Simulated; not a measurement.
# Sr3V2O8: gradients before and after relaxing the atoms

Start: a COD entry.

Space group R-3m:H (No. 166); a = 5.6214, c = 20.0997 Å, γ = 120.00°.

```csv
site,Wyckoff,site symmetry,x,y,z
Sr1,3a,-3m,0.0000,0.0000,0.0000
Sr2,6c,3m,0.0000,0.0000,0.7975
V,6c,3m,0.0000,0.0000,0.5945
O6,6c,3m,0.0000,0.0000,0.6749
O8,18h,.m,0.1608,0.8392,0.5666
```

One atom of each set is listed; the run and its k-mesh use a cell of 13 atoms with edges of 7.44, 7.44, 7.44 Å.

Method: Kohn–Sham DFT, PBE, plane waves and PAW, scalar-relativistic, 420 eV cutoff, Γ-centred 5×5×5 k-points, Fermi–Dirac smearing 0.02 eV.

The largest force at the start is 4.1 eV/Å. Relaxing the ions at fixed cell moves them by 0.073 Å at most (atom 6, O) and 0.052 Å rms.

```tsv
site	moved (Å)	first shell before	first shell after	V_zz before (10²¹ V/m²)	η before
Sr1	0.000	6 O at 2.62 Å	6 O at 2.61 Å	-11.25	0.00
Sr2	0.012	10 O at 2.46–2.88 Å	10 O at 2.40–2.87 Å	-8.16	0.00
V	0.010	4 O at 1.62–1.66 Å	4 O at 1.70–1.72 Å	-1.34	0.00
O6	0.073	1 V at 1.62 Å	1 V at 1.70 Å	0.060	0.00
O8	0.063	1 V at 1.66 Å	1 V at 1.72 Å	-1.87	0.31
```

Task: How do the gradients change?

Result: 

| site | V_zz after | η after | change of V_zz |
| --- | --- | --- | --- |
| Sr1 | -11.92 | 0.00 | -0.67 |
| Sr2 | -10.06 | 0.00 | -1.90 |
| V | -0.81 | 0.00 | +0.53 |
| O6 | 0.70 | 0.00 | +0.64 |
| O8 | -1.83 | 0.17 | +0.04 |

The largest change of V_zz is on Sr2, from -8.16 to -10.06. In per cent, |V_zz| changes by +6 to +23 on Sr, -40 on V, -3 on O (all sites that start above 0.5). On O8 V_xx and V_yy change places (or their axes turn by over 50°), so the two values of η hide a larger change. Forces this large mark an entry whose positions are poorly determined or wrongly transcribed.

Without spin–orbit coupling (the program notes it for Sr) the gradients can shift by some per cent, and by up to a factor of two, as the program warns. The database entry as given showed forces above 3 eV/Å or a pressure above 30 GPa, though relaxing it moves no atom far.

Of two timed runs behind this (inputs of 13 atoms), the shorter needed 22 s of wall time and the longer 94 s, on one thread of Intel Xeon Platinum 8259CL (Skylake/Cascade Lake). Launch command: `dft run input.yaml --threads 1 --pin off --max-ram 2560MiB --backend cpu --events-out ev --progress --plain --runs-dir out`. The hosts were shared, and the program was a development build.
